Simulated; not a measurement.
**Na2HgO2: what changed settings do**

All trials start from this input:

```yaml
crystal:
  lattice:
    - [-1.71, 1.71, 6.66]
    - [1.71, -1.71, 6.66]
    - [1.71, 1.71, -6.66]
  atoms:
    - { symbol: Na, position: [0.325, 0.325, 0.0] }
    - { symbol: Na, position: [0.675, 0.675, 0.0] }
    - { symbol: Hg, position: [0.0, 0.0, 0.0] }
    - { symbol: O, position: [0.147, 0.147, 0.0] }
    - { symbol: O, position: [0.853, 0.853, 0.0] }
basis:
  ecutwfc: 420
kpoints:
  mp_grid: { grid: [6, 6, 6] }
hamiltonian:
  xc: pbe
scf:
  occupations: { method: gaussian, width: 0.1 }
output:
  forces: true
  stress: true
  eigenvalues: true
```

Command:

```bash
dft run input.yaml --threads 1 --pin off --max-ram 1331MiB --backend cpu --events-out ev --progress --plain --runs-dir out
```

The run converges in 6 SCF iterations on 30 irreducible k-points: pressure 2.98 GPa, largest force 0.666 eV/Å, gap on the sampled k-points 1.89 eV.

Settings here are deliberately varied, not converged. Each trial's input is given as a difference from the reference's; energies are extrapolated to zero smearing where there is one, and pressure is positive in compression.

Trial 1:

```diff
 basis:
-  ecutwfc: 420
+  ecutwfc: 170
 scf:
-  occupations: { method: gaussian, width: 0.1 }
+  occupations: { method: cold, width: "0.01 Ry" }
```

The run converges in 8 SCF iterations on 30 irreducible k-points: energy 14.73 eV per atom above the reference, pressure 13.70 GPa (unreliable at so low a cutoff), largest force 6.240 eV/Å (unreliable too), gap on the sampled k-points 1.29 eV. It warns that the cutoff lies under the recommended one, 420 eV for these potentials.

Trial 2:

```diff
 basis:
-  ecutwfc: 420
+  ecutwfc: 280
 scf:
-  occupations: { method: gaussian, width: 0.1 }
+  occupations: { method: tetrahedron_uncorrected }
+  n_extra_bands: 3
```

The run converges in 8 SCF iterations on 30 irreducible k-points: energy 433 meV per atom above the reference, pressure 2.98 GPa, largest force 0.578 eV/Å, gap on the sampled k-points 1.95 eV. It warns that the printed bands weren't solved further after the SCF; that the cutoff lies under the recommended one, 420 eV for these potentials.

Trial 3 (origin moved):

```diff
 crystal:
   atoms:
-    - { symbol: Na, position: [0.325, 0.325, 0.0] }
-    - { symbol: Na, position: [0.675, 0.675, 0.0] }
-    - { symbol: Hg, position: [0.0, 0.0, 0.0] }
-    - { symbol: O, position: [0.147, 0.147, 0.0] }
-    - { symbol: O, position: [0.853, 0.853, 0.0] }
+    - { symbol: Na, position: [0.481, 1.011, 0.221] }
+    - { symbol: Na, position: [0.831, 1.361, 0.221] }
+    - { symbol: Hg, position: [0.156, 0.686, 0.221] }
+    - { symbol: O, position: [0.303, 0.833, 0.221] }
+    - { symbol: O, position: [1.009, 1.539, 0.221] }
+  symmetry: { detect: false }
 basis:
-  ecutwfc: 420
+  ecutwfc: "8 Ha"
```

The run converges in 8 SCF iterations on 112 irreducible k-points: energy 3.31 eV per atom above the reference, pressure 3.66 GPa (unreliable at so low a cutoff), largest force 1.544 eV/Å (unreliable too), gap on the sampled k-points 1.58 eV. It warns that the cutoff lies under the recommended one, 420 eV for these potentials.

Trial 4 (strained):

```diff
 crystal:
   lattice:
-    - [-1.71, 1.71, 6.66]
-    - [1.71, -1.71, 6.66]
-    - [1.71, 1.71, -6.66]
+    - [-1.6565808957, 1.7599289569, 6.7835932363]
+    - [1.746884039, -1.6535495774, 6.779465554]
+    - [1.6835260794, 1.6804947611, -6.7562796118]
   atoms:
-    - { symbol: O, position: [0.147, 0.147, 0.0] }
+    - { symbol: O, position: [0.147, 0.147, 0.0], spin: -1.0 }
 basis:
-  ecutwfc: 420
+  ecutwfc: "15 Ry"
+  ecutrho_ratio: 3
 kpoints:
-  mp_grid: { grid: [6, 6, 6] }
+  mp_grid: { grid: [2, 2, 2], shift: [0, 0, 0.5] }
 hamiltonian:
-  xc: pbe
+  xc: pbesol
 scf:
-  occupations: { method: gaussian, width: 0.1 }
+  occupations: { method: methfessel_paxton, width: "0.01 Ry" }
+  lower_state_search: "off"
+  max_iter: 40
 output:
+  populations: true
+magnetization:
+  spin_polarized: true
+  initial_magnetization: 0.5
+  spin_locking: { lock_magnetization: hard }
```

The run converges in 12 SCF iterations on 4 irreducible k-points: pressure -0.34 GPa (unreliable at so low a cutoff), largest force 1.732 eV/Å (unreliable too), cell moment 0.50 μB. It warns that the cutoff lies under the recommended one, 420 eV for these potentials; that the starting moments were lost; that the state wasn't tested for a lower one; that the SCF threshold is loose for the stress.

Trial 5:

```diff
 basis:
-  ecutwfc: 420
+  ecutwfc: 0
+  ecutrho_ratio: 8
+  xc_grid: 4
 kpoints:
-  mp_grid: { grid: [6, 6, 6] }
+  mp_grid: { grid: [2, 2, 2], shift: [0, 0, 0.5] }
 hamiltonian:
-  xc: pbe
+  xc: mbj
 scf:
+  mixing: { beta: 0.047, preconditioner: local_kerker }
+  initial_density: { chi_scale: 0, normalization: atom }
+  max_iter: 77
```

The program refuses the input:

```text
Error: YAML parse error: error: line 19 column 7: hamiltonian.xc: unknown variant `mbj`, expected one of `lda`, `lda-pw`, `pw92`, `pbe`, `pbesol`, `rpbe`, `revpbe`, `blyp`, `pbe0`, `revpbe0`, `b3lyp`, `b3lyp5`, `hse06`, `wpbeh`, `hiss`, `lc_wpbe`, `cam_b3lyp`, `hf`, `r2scan` …
```

Next try, with these keys changed back:

```diff
 hamiltonian:
-  xc: mbj
+  xc: pbe
```

The program refuses the input:

```text
Error: invalid value for `basis.ecutwfc`: must be finite and > 0; got 0 eV
```

Next try, with these keys changed back:

```diff
 basis:
-  ecutwfc: 0
+  ecutwfc: 420
```

The run converges in 10 SCF iterations on 3 irreducible k-points: energy 101 meV per atom below the reference, pressure 0.73 GPa, largest force 0.699 eV/Å, gap on the sampled k-points 3.20 eV. It warns that the mesh lowers the symmetry.

Trial 6:

```diff
 crystal:
   lattice:
-    - [-1.71, 1.71, 6.66]
-    - [1.71, -1.71, 6.66]
-    - [1.71, 1.71, -6.66]
+    - [-1.8566616498, 1.8566616498, 7.2312085306]
+    - [1.8566616498, -1.8566616498, 7.2312085306]
+    - [1.8566616498, 1.8566616498, -7.2312085306]
 scf:
+  max_iter: 3
+  convergence: { accept_max_iter: true }
```

It warns that the printed bands weren't solved further after the SCF. The run stops unconverged after 3 SCF iterations (the limit was accepted, so it prints numbers of an unconverged density).

Next try, with these keys changed back:

```diff
 scf:
-  max_iter: 3
-  convergence: { accept_max_iter: true }
+  max_iter: 51
```

The run converges in 7 SCF iterations on 30 irreducible k-points: energy 101 meV per atom above the reference, pressure -7.70 GPa, largest force 1.212 eV/Å, gap on the sampled k-points 1.06 eV.

Time and hardware: 8 of the runs behind this (inputs of 5 atoms; 1 unconverged or failed) lasted 3.7 to 17 s of wall time each (median 6.9 s), on one thread (processor not recorded). Of these: PBEsol single point, 5 s; PBE single point (6 runs), 3.7 to 17 s each. This isn't a like-for-like benchmark. The program was a development build.
